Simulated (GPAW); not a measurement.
Crystal: TlCl.

```
Tl Cl
1.0
     3.83400    0.00000    0.00000
     0.00000    3.83400    0.00000
     0.00000    0.00000    3.83400
Tl Cl
1 1
Direct
  0.00000 0.00000 0.00000
  0.50000 0.50000 0.50000
```

```yaml
Program: GPAW 26.7.0
Task: single point
Functional: PBE
Potentials_or_basis: GPAW PAW data sets (gpaw-data 1.2.1)
Cutoff: 600 eV
Basis: pw
k_mesh: 7 × 7 × 7
Occupations: fermi-dirac, width 0.05 eV
Spin: no spin polarisation
```

On this cell: pressure 1.1 GPa; largest force zero by symmetry; band gap on the k mesh 2.49 eV, direct.

The same run follows on a disturbed copy (atoms moved at random, drawn with an rms of 0.05 Å):

```xyz
2
Lattice="3.8340 0.0000 0.0000 0.0000 3.8340 0.0000 0.0000 0.0000 3.8340" Properties=species:S:1:pos:R:3 pbc="T T T"
Tl   -0.0386    0.0328    0.0562
Cl    1.9071    1.9440    1.9031
```

What changes?

The energy moves by +0.3 meV/atom; pressure 1.2 GPa; largest force 0.018 eV/Å; band gap on the k mesh 2.49 eV, indirect (least direct gap 2.50 eV).

Forces on the atoms (eV/Å):
```
Tl   0.007 -0.001 -0.016
Cl  -0.007  0.001  0.016
```

Caveats: spin-orbit coupling is left out, which as a rule narrows the gap of such compounds by several tenths of an eV; an odd mesh through Γ misses points on the zone boundary, where band edges often lie.

Time and hardware: of two timed runs behind this (PBE single point; inputs of 2 atoms), the shorter took 22 s of wall time and the longer 2.6 min, on one thread of Arm Neoverse N1. The hosts were shared, so the times are rough.
